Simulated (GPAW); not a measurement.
# AlP (F-43m) in GPAW: notebook

One crystal, AlP, is run at these levels: PBE, BEEF-vdW, AM05; tasks: equation of state, band structure.

Program: GPAW 26.7.0. These are calculated values, not measurements. Logs are shortened: lines on timing, memory, paths and dates and some standing lists are left out, and cuts for length are marked. The log counts tension as positive stress, the text compression.

**Experimental background.**

From a printed reference work, data compilation, for a bulk crystal of AlP at 4.2 K: band gap 2.505 eV (indirect).

The results are compared with them further down.

## Step 1: The crystal as given

It takes space group F-43m (No. 216, cubic). Conventional cell: a = 5.451 Å, b = 5.451 Å, c = 5.451 Å, α = 90.00°, β = 90.00°, γ = 90.00°. P (site symmetry -43m) has 4 Al at 2.36 Å as nearest neighbours. Al (site symmetry -43m) is surrounded by 4 P at 2.36 Å.

## Step 2: Equation of state, PBE

run.py reads:

```python
from ase.eos import EquationOfState
from ase.io import Trajectory, read
from ase.units import GPa
from gpaw import GPAW, PW, setup_paths

setup_paths.insert(0, '.')

atoms = read('AlP.xyz')

traj = Trajectory('eos.traj', 'w')
volumes, energies = [], []
for x in [0.94, 0.96, 0.98, 1.0, 1.02, 1.04, 1.06]:
    a = atoms.copy()
    a.set_cell(atoms.cell * x**(1 / 3), scale_atoms=True)
    calc = GPAW(mode=PW(600),
                xc='PBE',
                kpts={'size': (8, 8, 8), 'gamma': True},
                occupations={'name': 'fermi-dirac', 'width': 0.05},
                setups={'Al': 'jth', 'P': 'jth'},
                nbands=-7,
                convergence={'density': 1e-05, 'energy': 1e-05},
                maxiter=150,
                txt=f'eos-{x:.2f}.txt')
    a.calc = calc
    energies.append(a.get_potential_energy(force_consistent=True))
    volumes.append(a.get_volume())
    p = -a.get_stress()[:3].mean() / GPa
    calc.write(f'eos-{x:.2f}.gpw')
    traj.write(a)
    print(f'{x:.2f} {volumes[-1]:10.4f} A^3 {energies[-1]:14.6f} eV {p:9.3f} GPa', flush=True)

v0, e0, B = EquationOfState(volumes, energies, eos='birchmurnaghan').fit()
print(f'V0 = {v0:.4f} A^3, E0 = {e0:.6f} eV, B0 = {B / GPa:.2f} GPa')
```

AlP.xyz reads:

```xyz
2
Lattice="0.0000000000 2.7255000000 2.7255000000 2.7255000000 0.0000000000 2.7255000000 2.7255000000 2.7255000000 0.0000000000" Properties=species:S:1:pos:R:3 pbc="T T T"
P      4.0882500000      4.0882500000      4.0882500000
Al     0.0000000000      0.0000000000      0.0000000000
```

Potentials or basis: JTH PAW 2.0, PBE, pw.

Launch:

```
> OMP_NUM_THREADS=1 python run.py
```

Output:

```text
__  _  _
 | _ |_)|_||  |
 |__||  | ||/\| - 26.7.0

Input parameters:
  mode=PW(ecut=600.0),
  convergence={'density': 1e-05, 'energy': 1e-05},
  kpts=MonkhorstPack(size=(8, 8, 8), gamma=True),
  maxiter=150,
  nbands=-7,
  occupations=Occupations(name='fermi-dirac', width=0.05),
  setups={'Al': 'jth', 'P': 'jth'},
  xc=XC(name='PBE')

Diagonalizing LCAO Hamiltonian
Converting LCAO to pw mode

                    P

       Al

Atoms  # Å, Bohr magnetons
|   | symbol |        x |        y |        z |    initial magnetic moments |
|---|--------|----------|----------|----------|-----------------------------|
| 0 |      P | 4.004793 | 4.004793 | 4.004793 | ( 0.0000,  0.0000,  0.0000) |
| 1 |     Al | 0.000000 | 0.000000 | 0.000000 | ( 0.0000,  0.0000,  0.0000) |

Unit cell  # Å
| periodic |        x |        y |        z |  lengths |    angles |
|----------|----------|----------|----------|----------|-----------|
|      yes | 0.000000 | 2.669862 | 2.669862 | 3.775755 | 60.000000 |
|      yes | 2.669862 | 0.000000 | 2.669862 | 3.775755 | 60.000000 |
|      yes | 2.669862 | 2.669862 | 0.000000 | 3.775755 | 60.000000 |

Number of symmetries: 24
Symmetry operations  # r_c * U_cc + t_c -> r_c
|    | kind |            matrix            |
|----|------|------------------------------|
|  0 |  E   |  1, 0, 0,  0, 1, 0,  0, 0, 1 |
|  1 |  σ   |  1, 0, 0,  0, 0, 1,  0, 1, 0 |
|  2 |  σ   |  1, 0,-1,  0, 1,-1,  0, 0,-1 |
|  3 |  C3  |  1, 0,-1,  0, 0,-1,  0, 1,-1 |
|  4 |  C3  |  1,-1, 0,  0,-1, 1,  0,-1, 0 |
|  5 |  σ   |  1,-1, 0,  0,-1, 0,  0,-1, 1 |
|  6 |  σ   |  0, 1, 0,  1, 0, 0,  0, 0, 1 |
|  7 |  C3  |  0, 1, 0,  0, 0, 1,  1, 0, 0 |
|  8 |  C2  |  0, 1,-1,  1, 0,-1,  0, 0,-1 |
|  9 |  S4  |  0, 1,-1,  0, 0,-1,  1, 0,-1 |
| 10 |  C3  |  0, 0, 1,  1, 0, 0,  0, 1, 0 |
| 11 |  σ   |  0, 0, 1,  0, 1, 0,  1, 0, 0 |
| 12 |  S4  |  0, 0,-1,  1, 0,-1,  0, 1,-1 |
| 13 |  C3  |  0, 0,-1,  0, 1,-1,  1, 0,-1 |
| 14 |  S4  |  0,-1, 1,  1,-1, 0,  0,-1, 0 |
| 15 |  C2  |  0,-1, 1,  0,-1, 0,  1,-1, 0 |
| 16 |  C3  |  0,-1, 0,  1,-1, 0,  0,-1, 1 |
| 17 |  S4  |  0,-1, 0,  0,-1, 1,  1,-1, 0 |
| 18 |  S4  | -1, 1, 0, -1, 0, 1, -1, 0, 0 |
| 19 |  C3  | -1, 1, 0, -1, 0, 0, -1, 0, 1 |
| 20 |  C3  | -1, 0, 1, -1, 1, 0, -1, 0, 0 |
| 21 |  S4  | -1, 0, 1, -1, 0, 0, -1, 1, 0 |
| 22 |  σ   | -1, 0, 0, -1, 1, 0, -1, 0, 1 |
| 23 |  C2  | -1, 0, 0, -1, 0, 1, -1, 1, 0 |

BZ-sampling:
  Number of BZ points: 512
  Number of IBZ points: 29

  Monkhorst-Pack size: [8, 8, 8]
  Monkhorst-Pack shift: [0.0625, 0.0625, 0.0625]

K-points  # in reciprocal-cell coordinates
|     |                                coordinates |     weight |
|-----|--------------------------------------------|------------|
|   0 | (  0.00000000,   0.00000000,   0.00000000) | 0.00195312 |
|   1 | (  0.12500000,   0.12500000,   0.00000000) | 0.01171875 |
|   2 | (  0.12500000,   0.12500000,   0.12500000) | 0.01562500 |
|   3 | (  0.25000000,   0.12500000,   0.12500000) | 0.02343750 |
|   4 | (  0.25000000,   0.25000000,   0.00000000) | 0.01171875 |
|   5 | (  0.25000000,   0.25000000,   0.12500000) | 0.04687500 |
|   6 | (  0.25000000,   0.25000000,   0.25000000) | 0.01562500 |
|   7 | (  0.37500000,   0.25000000,  -0.37500000) | 0.04687500 |
|   8 | (  0.37500000,   0.25000000,   0.12500000) | 0.04687500 |
|   9 | (  0.37500000,   0.25000000,   0.25000000) | 0.04687500 |
| ... |                                            |            |
|  28 | (  0.50000000,   0.50000000,   0.50000000) | 0.00781250 |

Plane wave coefficients: 1287
Cutoff: 600.0 eV

Spin-components: 1 (collinear spins)
Bands:           11
Projectors:      8
Spin-degeneracy: 2
Datatype:        complex128

Parallelization:
  kpt:    1
  domain: 1
  band:   1

Density:
  Valence electrons: 8.0
  Components: 1
  Grid points: [24 24 24]
  Charge: 0.0  # |e|

Potential:
  Grid points: [24 24 24]

species:
  P:
    name:    Phosphorus
    Z:       15.0
    valence: 5
    core:    10
    charge:  0.0  # [|e|]
    compensation charges:
      type: sinc
      rc: 0.85  # [Å]
      lmax: 2
    cutoffs:
      filter: 0.85  # [Å]
      core: 1.86  # [Å]
    projectors
    | kind |    occ | energy [eV] | rcut [Å] |
    |------|--------|-------------|----------|
    |   3s |  2.000 |     -13.969 |    0.851 |
    |    s |        |      40.817 |    0.851 |
    |   3p |  3.000 |      -5.507 |    0.851 |
    |    p |        |      40.817 |    0.851 |

    Using partial waves for P as LCAO basis

  Al:
    name:    Aluminium
    Z:       13.0
    valence: 3
    core:    10
    charge:  0.0  # [|e|]
    compensation charges:
      type: sinc
      rc: 0.85  # [Å]
      lmax: 2
    cutoffs:
      filter: 1.01  # [Å]
      core: 2.44  # [Å]
    projectors
    | kind |    occ | energy [eV] | rcut [Å] |
    |------|--------|-------------|----------|
    |   3s |  2.000 |      -7.753 |    1.007 |
    |    s |        |      40.817 |    1.007 |
    |   3p |  1.000 |      -2.712 |    1.007 |
    |    p |        |      54.423 |    1.007 |

    Using partial waves for Al as LCAO basis

Reference energy: -15907.418448  # eV

eigensolver:
  PPCG
  Converge bands: occupied
  niter=2

density mixing:
  MSR1-Mixer
  Pratt-step length: 0.05
  Maximum mixing coefficient: 0.75
  Old densities: 10
  SVD Regularization: 0.005
  Good broyden scale: 1.0
  Trust region scale: 1.0
  Backstep threshold: 4.0
  History deletion threshold: 6.0
  Fourier metric: weight=20.0, sigma=0.015

occupation numbers:
  Fermi-Dirac:
    width: 0.0500  # eV

poisson solver:
  ecut: 4800.0  # eV

xc functional:
  name: PBE with 2 nearest neighbor stencil

convergence criteria:
- Maximum integral of absolute [dens]ity change: 1e-05 electrons / valence electron
- Maximum [total energy] change in last 3 cyles: 1e-05 eV / valence electron
- Maximum integral of absolute [eigenst]ate change: 4e-08 eV^2 / valence electron
maximum number of iterations: 150

SCF iterations
|iter     | |      energy | eigst |  dens |
|---------|-|-------------|-------|-------|
|iter:   1| |  -10.620218 | +0.08 |       |
|iter:   2| |  -10.586345 | -1.40 | -0.77 |
|iter:   3| |  -10.350385 | -1.78 | -0.81 |
|iter:   4| |  -10.349085 | -3.10 | -1.43 |
|iter:   5| |  -10.349420 | -4.38 | -2.01 |
|iter:   6| |  -10.349485 | -5.39 | -2.69 |
|iter:   7| |  -10.349487c| -6.87 | -3.48 |
|iter:   8| |  -10.349487c| -8.18c| -4.02 |
|iter:   9| |  -10.349487c| -8.77c| -4.95 |
|iter:  10| |  -10.349487c| -9.20c| -5.45c|

Converged in 10 steps
Energy contributions relative to reference atoms: (reference = -15907.418448)

Energy contributions:
  Kinetic:          19.677469
  Coulomb:         -16.702173
  Zero:             -0.098671
  External:          0.000000
  Xc:              -13.226112
  Entropy:          -0.000000
  Spinorbit:         0.000000
  ----------------------------
  Free energy:     -10.349487
  Extrapolated:    -10.349487

dipole moment: (-6.869687, -6.869687, -6.869687)  # |e|*Ang

Fermi level: 5.235
Eigenvalues  # (at kpt = [0.000, 0.000, 0.000])
| band index |      eig [eV] | occ [0-2] |
|------------|---------------|-----------|
|          0 |        -7.403 |     2.000 |
|          1 |         4.504 |     2.000 |
|          2 |         4.504 |     2.000 |
|          3 |         4.504 |     2.000 |
|          4 |         8.379 |     0.000 |
|          5 |         9.157 |     0.000 |
|          6 |         9.157 |     0.000 |
|          7 |         9.157 |     0.000 |
|          8 |        13.401 |     0.000 |
|          9 |        13.401 |     0.000 |
|         10 |        15.285 |     0.000 |

Gap: 1.443 eV
Transition (v -> c):
  (s=0, k=0, n=3, [0.00, 0.00, 0.00]) -> (s=0, k=24, n=4, [0.50, 0.50, 0.00])
Direct/indirect transitions are different
Direct gap: 3.689 eV
Transition at: (s=0, k=24, n=3, [0.50, 0.50, 0.00])

Stress tensor  # eV/Ang^3
|         x |         y |         z |
|-----------|-----------|-----------|
| -0.056953 |  0.000000 | -0.000000 |
|  0.000000 | -0.056953 |  0.000000 |
| -0.000000 |  0.000000 | -0.056953 |

# Writing to eos-0.94.gpw (mode='')
```

It took 49 s on 1 thread of Intel Xeon Platinum 8488C (Sapphire Rapids), shared host; peak memory 0.22 GiB.

Results:

```yaml
Equilibrium_volume: 20.85 Å³/atom
Bulk_modulus: 83 GPa
Pressure_derivative_of_the_bulk_modulus: 4.1
```

Energy against volume, from the lowest point:
```csv
volume (Å³/atom),energy (meV/atom)
19.031,47.41
19.436,27.41
19.841,13.17
20.246,4.19
20.651,0.00
21.056,0.01
21.461,3.99
```

Caveat: the program truncates these outside data sets.

## Step 3: Band structure, BEEF-vdW

run.py reads:

```python
from ase.dft.bandgap import bandgap
from ase.io import read, write
from gpaw import GPAW, PW

atoms = read('AlP.cif')

calc = GPAW(mode=PW(600),
            xc={'name': 'BEEF-vdW', 'backend': 'libvdwxc'},
            kpts={'size': (8, 8, 8), 'gamma': True},
            occupations={'name': 'fermi-dirac', 'width': 0.05},
            nbands=11,
            convergence={'density': 1e-05, 'energy': 1e-05},
            maxiter=150,
            txt='gpaw.txt')
atoms.calc = calc
energy = atoms.get_potential_energy()
forces = atoms.get_forces()
calc.write('gs.gpw')
write('result.traj', atoms)
print(f'Energy: {energy:.6f} eV')
print('Forces (eV/A):')
print(forces.round(4))
print('Fermi level:', round(calc.get_fermi_level(), 4), 'eV')
print(f'Gap: {bandgap(calc)[0]:.4f} eV, direct: {bandgap(calc, direct=True)[0]:.4f} eV')

path = atoms.cell.bandpath('GXWKGLUWLK,UX', npoints=100, eps=1e-4)
bs_calc = calc.fixed_density(kpts=path, symmetry='off', nbands=21,
                             convergence={'bands': 'CBM+6.0', 'eigenstates': 1e-6}, txt='bands.txt')
bs = bs_calc.band_structure()
bs.write('bs.json')
print(f'Gap on the path: {bandgap(bs_calc)[0]:.4f} eV')
```

AlP.cif reads:

```cif
data_AlP
_cell_length_a 3.85443906
_cell_length_b 3.85443906
_cell_length_c 3.85443906
_cell_angle_alpha 60.00000000
_cell_angle_beta 60.00000000
_cell_angle_gamma 60.00000000
_space_group_name_H-M_alt 'P1'
_space_group_name_Hall 'P 1'
_space_group_IT_number 1
loop_
_space_group_symop_operation_xyz
'x,y,z'
loop_
_atom_site_label
_atom_site_type_symbol
_atom_site_symmetry_multiplicity
_atom_site_Wyckoff_symbol
_atom_site_fract_x
_atom_site_fract_y
_atom_site_fract_z
_atom_site_occupancy
P1 P 1 a 0.7500000000 0.7500000000 0.7500000000 1
Al1 Al 1 a 0.0000000000 0.0000000000 0.0000000000 1
```

Potentials or basis: GPAW PAW data sets (gpaw-data 1.2.1), pw.

Launch:

```
> OMP_NUM_THREADS=1 python run.py
```

Wall time 25 s (1 thread of Intel Xeon Platinum 8488C (Sapphire Rapids), shared host); peak memory 0.26 GiB.

The run converged. Its results:

```
Free energy             : -63.2374 eV
Band gap on the k mesh  : 1.81 eV, indirect (least direct gap 3.56 eV)
Band gap along the path : 1.81 eV, indirect (least direct gap 3.56 eV)
```

Levels at the corners of the path, in eV from the valence-band top:
| point | band 2 | band 3 | band 4 | band 5 | band 6 | band 7 |
| --- | --- | --- | --- | --- | --- | --- |
| Γ | 0.00 | 0.00 | 0.00 | 3.56 | 4.70 | 4.70 |
| X | -5.23 | -2.07 | -2.07 | 1.81 | 2.66 | 11.29 |
| W | -4.84 | -3.11 | -2.74 | 4.50 | 6.08 | 6.31 |
| K | -4.94 | -3.35 | -1.71 | 2.65 | 5.28 | 8.62 |
| Γ | 0.00 | 0.00 | 0.00 | 3.56 | 4.70 | 4.70 |
| L | -5.44 | -0.75 | -0.75 | 3.02 | 4.97 | 4.97 |
| U | -4.94 | -3.35 | -1.71 | 2.65 | 5.28 | 8.62 |
| W | -4.84 | -3.11 | -2.74 | 4.50 | 6.08 | 6.31 |
| L | -5.44 | -0.75 | -0.75 | 3.02 | 4.97 | 4.97 |
| K | -4.94 | -3.35 | -1.71 | 2.65 | 5.28 | 8.62 |
| U | -4.94 | -3.35 | -1.71 | 2.65 | 5.28 | 8.62 |
| X | -5.23 | -2.07 | -2.07 | 1.81 | 2.66 | 11.29 |

Caveat: the PAW data sets were made with another functional, which shifts forces and pressure a little.

## Step 4: Equation of state, AM05

run.py reads:

```python
from ase.eos import EquationOfState
from ase.io import Trajectory, read
from ase.units import GPa
from gpaw import GPAW, PW, setup_paths

setup_paths.insert(0, '.')

atoms = read('POSCAR')

traj = Trajectory('eos.traj', 'w')
volumes, energies = [], []
for x in [0.94, 0.96, 0.98, 1.0, 1.02, 1.04, 1.06]:
    a = atoms.copy()
    a.set_cell(atoms.cell * x**(1 / 3), scale_atoms=True)
    calc = GPAW(mode=PW(600),
                xc='AM05',
                kpts={'size': (8, 8, 8), 'gamma': True},
                occupations={'name': 'fermi-dirac', 'width': 0.05},
                nbands=11,
                convergence={'density': 1e-05, 'energy': 1e-05},
                maxiter=150,
                txt=f'eos-{x:.2f}.txt')
    a.calc = calc
    energies.append(a.get_potential_energy(force_consistent=True))
    volumes.append(a.get_volume())
    p = -a.get_stress()[:3].mean() / GPa
    calc.write(f'eos-{x:.2f}.gpw')
    traj.write(a)
    print(f'{x:.2f} {volumes[-1]:10.4f} A^3 {energies[-1]:14.6f} eV {p:9.3f} GPa', flush=True)

v0, e0, B = EquationOfState(volumes, energies, eos='birchmurnaghan').fit()
print(f'V0 = {v0:.4f} A^3, E0 = {e0:.6f} eV, B0 = {B / GPa:.2f} GPa')
```

POSCAR reads:

```
AlP
1.0
    0.0000000000      2.7255000000      2.7255000000
    2.7255000000      0.0000000000      2.7255000000
    2.7255000000      2.7255000000      0.0000000000
P Al
1 1
Direct
    0.7500000000      0.7500000000      0.7500000000
    0.0000000000      0.0000000000      0.0000000000
```

Potentials or basis: PAW data sets generated in the run's folder for this functional, pw.

Launch:

```
> gpaw-setup -f AM05 Al P
> OMP_NUM_THREADS=1 python run.py
```

It took 47 s on 1 thread of Intel Xeon Platinum 8488C (Sapphire Rapids), shared host; peak memory 0.19 GiB.

Results (log left out):

```yaml
Equilibrium_volume: 20.57 Å³/atom
Bulk_modulus: 85 GPa
Pressure_derivative_of_the_bulk_modulus: 4.1
```

Energy against volume, from the lowest point:
| volume (Å³/atom) | energy (meV/atom) |
| --- | --- |
| 19.031 | 34.98 |
| 19.436 | 18.30 |
| 19.841 | 7.26 |
| 20.246 | 1.33 |
| 20.651 | 0.00 |
| 21.056 | 2.84 |
| 21.461 | 9.44 |

Zero-point motion and thermal expansion aren't in these numbers.

## Step 5: Summary

| task | level | potentials or basis | data set | band path | band points | V0 of scaled cells (Å³/atom) | B0 (GPa) |
| --- | --- | --- | --- | --- | --- | --- | --- |
| equation of state | PBE | JTH PAW 2.0, PBE, pw | Al jth, P jth | - | - | 20.85 | 83 |
| band structure | BEEF-vdW | GPAW PAW data sets (gpaw-data 1.2.1), pw | - | GXWKGLUWLK,UX | 100 | - | - |
| equation of state | AM05 | PAW data sets generated in the run's folder for this functional, pw | - | - | - | 20.57 | 85 |

Alike in all rows: no spin polarisation; cell as given; k mesh 8 × 8 × 8; cutoff (eV) 600; smearing fermi-dirac 0.05 eV.

Caveats: the program truncates these outside data sets (some runs); the PAW data sets were made with another functional, which shifts forces and pressure a little (some runs).

Total energies depend on the potentials used, so only differences within one code and one set of settings carry meaning.

## Step 6: How close it comes

Step 3. A measured gap of AlP is 2.505 eV (indirect; 4.2 K; a printed reference work, data compilation); the calculated 1.81 eV misses it by -0.70 eV. The value is that of BEEF-vdW, without temperature or zero-point motion.
